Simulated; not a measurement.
## How much do the gradients of ScP₃H₆O₁₂ depend on the method?

Cell: a Materials Project structure (computed, not necessarily an observed phase), atoms as given.

Space group R3c:H (No. 161); a = 8.3158, c = 26.6385 Å, γ = 120.00°.

```
site  Wyckoff  site symmetry       x       y       z
  Sc       6a             3.  0.0000  0.0000  0.0815
  H3      18b              1  0.1303  0.4125  0.4912
  H9      18b              1  0.2012  0.3767  0.3913
   P      18b              1  0.3361  0.3196  0.4979
 O21      18b              1  0.4339  0.2720  0.4582
 O27      18b              1  0.2299  0.1697  0.5360
 O33      18b              1  0.2117  0.3858  0.4689
 O39      18b              1  0.8168  0.1750  0.1931
```

One atom of each set is listed; the run and its k-mesh use a cell of 44 atoms with edges of 10.09, 10.09, 10.09 Å.

First run. All values are calculated (DFT, PBE, plane waves and PAW, scalar-relativistic, 420 eV cutoff, Γ-centred 3×3×3 k-points, Fermi–Dirac smearing 0.02 eV), not measured.

```json
{"site": "Sc", "V_zz (10²¹ V/m²)": "0.10", "η": "0.00"}
{"site": "H3", "V_zz (10²¹ V/m²)": "2.91", "η": "0.13"}
{"site": "H9", "V_zz (10²¹ V/m²)": "3.69", "η": "0.11"}
{"site": "P", "V_zz (10²¹ V/m²)": "-4.40", "η": "0.68"}
{"site": "O21", "V_zz (10²¹ V/m²)": "9.10", "η": "0.08"}
{"site": "O27", "V_zz (10²¹ V/m²)": "9.11", "η": "0.15"}
{"site": "O33", "V_zz (10²¹ V/m²)": "12.22", "η": "0.95"}
{"site": "O39", "V_zz (10²¹ V/m²)": "13.00", "η": "0.99"}
```

Second run. The same atoms and settings, except that the functional is r2SCAN and the cutoff is 500 eV.

Task: What does the second run give?

Result: 

```tsv
site	V_zz	η	change of V_zz
Sc	0.13	0.00	+0.03
H3	2.81	0.14	-0.10
H9	3.60	0.11	-0.09
P	-4.63	0.69	-0.23
O21	9.18	0.08	+0.08
O27	9.20	0.15	+0.09
O33	12.48	0.95	+0.26
O39	13.29	0.98	+0.29
```

The largest change of V_zz is on O39, from 13.00 to 13.29. In per cent, |V_zz| changes by -3 on H, +5 on P, +1 to +2 on O (all sites that start above 0.5).

For the first run: The largest force is 0.4 eV/Å, so the atoms aren't at the calculated equilibrium and relaxing them would move these values.
For the second run: The largest force is 0.8 eV/Å, so the atoms aren't at the calculated equilibrium and relaxing them would move these values.

Of two timed runs behind this (inputs of 44 atoms), the shorter took 1.9 min of wall time and the longer 3.9 min, on one thread of Arm Neoverse V1. Launch command: `dft run input.yaml --threads 1 --pin off --max-ram 2560MiB --backend cpu --events-out ev --progress --plain --runs-dir out`. The hosts were shared, and the program was a development build.
